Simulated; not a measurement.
## Density of states of GdAg

Space group Pm-3m (No. 221). a = 3.660 Å, b = 3.660 Å, c = 3.660 Å, α = 90.00°, β = 90.00°, γ = 90.00°
```csv
atom,site,symmetry,x,y,z
Gd,1b,m-3m,0.5000,0.5000,0.5000
Ag,1a,m-3m,0.0000,0.0000,0.0000
```

The runs use the primitive cell with vectors (3.660, 0.000, 0.000), (0.000, 3.660, 0.000), (0.000, 0.000, 3.660) Å, to which the k mesh refers.

The cell is COD entry 1509358, as deposited and not checked against the literature; nothing was relaxed.

Semilocal functionals without a Hubbard term describe localised f shells poorly; where the shell is localised, the real material differs.

The magnetic state is the one reached from the start moments; no search over orders was made, so it needn't be the ground state.

No spin–orbit coupling, which matters for the heavy atoms here.

Level of theory: DFT, PBE, all-electron LAPW, scalar-relativistic.

Sampling and basis: a Γ-centred 11×11×11 k mesh, Fermi–Dirac smearing of 0.05 eV, basis error target 0.25 meV/atom, spin-polarised from start moments Gd1 7 μB, ending with a cell moment of 7.18 μB.

States per eV and cell, averaged over 0.4 eV, from -6.2 to 4.0 eV, with energies (bin centres) from the Fermi level; empty bins are left out. The partial columns, the largest 5 alone, are projections on Löwdin-orthogonalised atomic shells (those that the program's projection atoms carry: the occupied ones and, for some elements, an empty d or f shell; other empty shells have no column), summed over atoms of an element and both spins. Weights on diffuse s and p shells depend on that basis and aren't pure angular character.

| E (eV) | spin-up | spin-down | Gd 4f | Ag 4d | Gd 5d | Ag 5s | Gd 6s |
| --- | --- | --- | --- | --- | --- | --- | --- |
| -6.1 | 0.04 | 0.00 | 0.00 | 0.00 | 0.00 | 0.01 | 0.02 |
| -5.7 | 0.12 | 0.05 | 0.00 | 0.02 | 0.00 | 0.06 | 0.08 |
| -5.3 | 4.32 | 2.67 | 0.59 | 5.53 | 0.36 | 0.18 | 0.28 |
| -4.9 | 14.50 | 7.45 | 9.08 | 11.98 | 0.50 | 0.19 | 0.13 |
| -4.5 | 11.20 | 2.49 | 7.76 | 5.60 | 0.13 | 0.10 | 0.07 |
| -4.1 | 0.42 | 0.32 | 0.05 | 0.40 | 0.03 | 0.12 | 0.11 |
| -3.7 | 0.26 | 0.21 | 0.01 | 0.09 | 0.06 | 0.16 | 0.13 |
| -3.3 | 0.34 | 0.26 | 0.01 | 0.08 | 0.13 | 0.21 | 0.15 |
| -2.9 | 0.48 | 0.38 | 0.01 | 0.10 | 0.25 | 0.32 | 0.16 |
| -2.5 | 0.68 | 0.67 | 0.01 | 0.17 | 0.56 | 0.47 | 0.09 |
| -2.1 | 0.22 | 0.42 | 0.01 | 0.06 | 0.35 | 0.19 | 0.02 |
| -1.7 | 0.19 | 0.17 | 0.00 | 0.03 | 0.17 | 0.09 | 0.06 |
| -1.3 | 0.39 | 0.18 | 0.01 | 0.03 | 0.32 | 0.06 | 0.12 |
| -0.9 | 0.75 | 0.42 | 0.03 | 0.05 | 0.74 | 0.06 | 0.21 |
| -0.5 | 0.81 | 0.91 | 0.13 | 0.08 | 1.03 | 0.06 | 0.27 |
| -0.1 | 0.80 | 1.02 | 0.37 | 0.08 | 1.03 | 0.05 | 0.14 |
| 0.3 | 1.61 | 13.27 | 12.65 | 0.13 | 1.72 | 0.05 | 0.04 |
| 0.7 | 0.38 | 4.51 | 3.76 | 0.05 | 0.80 | 0.04 | 0.06 |
| 1.1 | 0.98 | 1.82 | 0.21 | 0.09 | 2.13 | 0.06 | 0.03 |
| 1.5 | 0.88 | 0.28 | 0.03 | 0.03 | 0.92 | 0.03 | 0.05 |
| 1.9 | 0.83 | 0.80 | 0.03 | 0.03 | 1.33 | 0.05 | 0.06 |
| 2.3 | 0.91 | 0.98 | 0.04 | 0.04 | 1.52 | 0.04 | 0.12 |
| 2.7 | 0.77 | 0.82 | 0.03 | 0.04 | 1.23 | 0.05 | 0.11 |
| 3.1 | 1.18 | 0.94 | 0.02 | 0.06 | 1.64 | 0.07 | 0.13 |
| 3.5 | 1.14 | 0.71 | 0.02 | 0.05 | 1.38 | 0.08 | 0.11 |
| 3.9 | 0.63 | 0.72 | 0.01 | 0.03 | 0.98 | 0.05 | 0.07 |

Task: Which of the resolved shells contributes most within 0.3 eV of the Fermi level?

Result: Gd 5d, with 50 % of all states there; Gd 4f follows with 34 %.

Task: Where is the centre of the filled Gd 4f states between -14 eV and the top of the filled states?

Result: -4.59 eV from the Fermi level.

Timing: the run behind this (2 atoms in its input) took 51 s (wall time) on one thread (processor not recorded). The program was a development build.
